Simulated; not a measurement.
**BaHCl under changes of volume**

One of the cells (23.323 Å³/atom); the others are scaled copies at fixed shape and fractional positions:

```xyz
6
Lattice="4.4080 0.0000 0.0000 0.0000 4.4080 0.0000 0.0000 0.0000 7.2020" Properties=species:S:1:pos:R:3 pbc="T T T"
Ba    2.2040    0.0000    5.6536
Ba    0.0000    2.2040    1.5484
Cl    2.2040    0.0000    2.5207
Cl    0.0000    2.2040    4.6813
H     2.2040    2.2040    0.0000
H     0.0000    0.0000    0.0000
```

| Quantity | Value |
| --- | --- |
| Program | unnamed code |
| Functional | PBEsol |
| Potentials or basis | all-electron LAPW, scalar-relativistic |
| Cutoff | 147 eV (chosen from the basis error) |
| Basis error allowed | 0.001 eV/atom |
| k mesh | 6 × 6 × 4 |
| Occupations | fermi-dirac, width 0.05 eV |
| Spin | no spin polarisation |

```tsv
volume (Å³/atom)	energy over the lowest point (meV/atom)	pressure (GPa)	gap on the mesh (eV)	largest force (eV/Å)
21.924	0.48	0.6	2.89	0.316
22.390	0.00	-0.2	2.97	0.302
22.857	1.78	-1.0	3.04	0.292
23.323	?	?	?	?
23.789	11.17	-2.2	3.17	0.277
24.256	18.38	-2.7	3.23	0.272
24.722	27.01	-3.2	3.28	0.268
```

Q: What does the run at 23.323 Å³/atom give?

A: Energy over the lowest point 5.57 meV/atom; pressure -1.6 GPa; gap on the mesh 3.11 eV; largest force 0.283 eV/Å.

Worked out: A Birch-Murnaghan fit of order 3 (a polynomial in V^(-2/3)) to the other rows has its minimum at 22.25 Å³/atom with B0 = V·E''(V) = 38 GPa and B' = 4.5 at fixed shape and positions, which overstates the stiffness. It gives 5.58 meV/atom at 23.323 Å³/atom, against the run's 5.57, and -dE/dV = -1.6 GPa, against -1.6. A straight line through the other rows of the gap, of slope 3.25 eV per unit of ln V (its deformation potential), gives 3.10 eV, against the run's 3.11.

Energies are extrapolated to zero smearing.

Caveats: spin-orbit coupling is left out, which moves the levels of the heavy elements.

A mesh can miss the band edges.

Time and hardware: 7 timed runs behind this (PBEsol single point; inputs of 6 atoms) needed 6.7 to 7.5 s of wall time each (median 7 s), on 4 threads of Intel Xeon Platinum 8375C (Ice Lake). Launch command: `dft run input.yaml --threads 4 --pin off --max-ram 12288MiB --backend cpu --events-out ev --progress --plain --runs-dir out`. The hosts were shared, and the program was a development build.
